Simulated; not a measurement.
## Mg2SnO4 (Fd-3m): the band gap by level of theory

All numbers come from a PAW code. No magnetic order and no zero-point or thermal motion.

A 14-atom cell of Mg2SnO4 (Fd-3m) from a materials database, relaxed with r2SCAN. Space group Fd-3m (No. 227), cubic; conventional cell a = 8.572 Å, 11.25 Å³ an atom. Mg is surrounded by 6 O at 2.08 Å; Sn is surrounded by 4 O at 1.97 Å; O is surrounded by 1 Sn at 1.97 Å and 3 Mg at 2.08 Å.

Relaxed lattice by functional, symmetry kept:
```
functional  k mesh  a (Å)  volume (Å³/atom)
       PBE   6×6×6  8.673             11.65
    r2SCAN   6×6×6  8.572             11.25
```

Band edges at fixed r2SCAN geometry:
```
  level  k mesh  gap (eV)    kind  edges  least direct gap (eV)
    PBE   6×6×6      2.15  direct      Γ                   2.15
PBE+SOC   6×6×6      2.15  direct      Γ                   2.15
 r2SCAN   6×6×6      2.73  direct      Γ                   2.73
  HSE06   4×4×4      3.77  direct      Γ                   3.77
   PBE0   4×4×4      4.49  direct      Γ                   4.49
```
PBE: smearing of 0.02 eV; the others have fixed occupations.
Wave cutoffs: 420 eV, 500 eV (r2SCAN).

With HSE06 the gap is 3.77 eV and direct, at Γ. Spin-orbit coupling changes the PBE gap by -0.01 eV, to 2.15 eV.

r2SCAN covers 36 % of the step from PBE to HSE06. Spin-orbit coupling moves the least or the direct gap by up to 0.01 eV, so it can be left out where a tenth of an eV counts. Among these functionals the gap stays direct.

Only the levels marked +SOC include spin-orbit coupling.

The meshes of the hybrids are coarse, so their gaps aren't converged to the digits shown.

Run times: 7 timed runs behind this (inputs of 14 atoms) took 6.5 s to 1.9 min of wall time each (median 12 s), on one NVIDIA H100 GPU, with 2 threads of AMD EPYC 7R13 (Zen 3). Of these: PBE band structure, 6.5 s; PBE relaxation, 8.7 s; r2SCAN single point, 12 s; r2SCAN relaxation, 15 s; HSE06 single point, 66 s; PBE0 single point, 1.9 min. Each time covers all that its run computed. The hosts were shared with other jobs. The program was a development build.
